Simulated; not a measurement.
33S NMR of the central transition in K₂HS₂NO₆

Cell: a Materials Project structure (computed, not necessarily an observed phase), atoms as given.

Space group C2/c (No. 15); a = 12.7431, b = 7.7323, c = 7.2782 Å, β = 90.03°.

```
site  Wyckoff  site symmetry       x       y       z
   K       8f              1  0.1544  0.1366  0.8584
   H       4e              2  0.5000  0.9528  0.7500
   S       8f              1  0.5997  0.1779  0.8623
   N       4e              2  0.5000  0.0844  0.7500
 O13       8f              1  0.5572  0.2695  0.0231
 O17       8f              1  0.6665  0.0303  0.9077
 O21       8f              1  0.6477  0.3000  0.7321
```

One atom of each set is listed; the run and its k-mesh use a cell of 24 atoms with edges of 7.45, 7.45, 7.28 Å.

Level of theory: DFT, PBE, plane waves and PAW, scalar-relativistic, 420 eV cutoff, Γ-centred 3×3×3 k-points, Fermi–Dirac smearing 0.02 eV.

33S has I = 3/2 and Q = -69.40 mb (Pyykkö 2018); at 11.7 T its Larmor frequency is ν₀ = 38.3 MHz. Only the quadrupole interaction is simulated: positions count from each site's isotropic chemical shift, and shift anisotropy, dipolar and J coupling are left out.

Problem. Give C_Q, η, the quadrupolar product P_Q = |C_Q|(1 + η²/3)^½, the second-order isotropic shift and the breadth of the pattern (static powder) for each S site.

Solution. 

```
site                        first shell  C_Q (MHz)     η  P_Q (MHz)  δ_QIS (ppm)  breadth (kHz)
   S  3 O at 1.46–1.47 Å, 1 N at 1.67 Å      -7.67  0.18       7.71        -1014            233
```

δ_QIS = −(ν_Q²/30ν₀²)[I(I+1) − 3/4](1 + η²/3) × 10⁶ ppm with ν_Q = 3|C_Q|/[2I(2I−1)]; it falls as 1/B₀² in ppm, and the breadth as 1/B₀ in kHz.

At S V_zz points along its one bond to N (within 4°).

The largest force is 0.4 eV/Å, so the atoms aren't at the calculated equilibrium and relaxing them would move these values.

The run behind this (24 atoms in its input) took 39 s of wall time on one thread of Arm Neoverse V1. Command: `dft run input.yaml --threads 1 --pin off --max-ram 2560MiB --backend cpu --events-out ev --progress --plain --runs-dir out`. The host was shared with other jobs. The program was a development build.
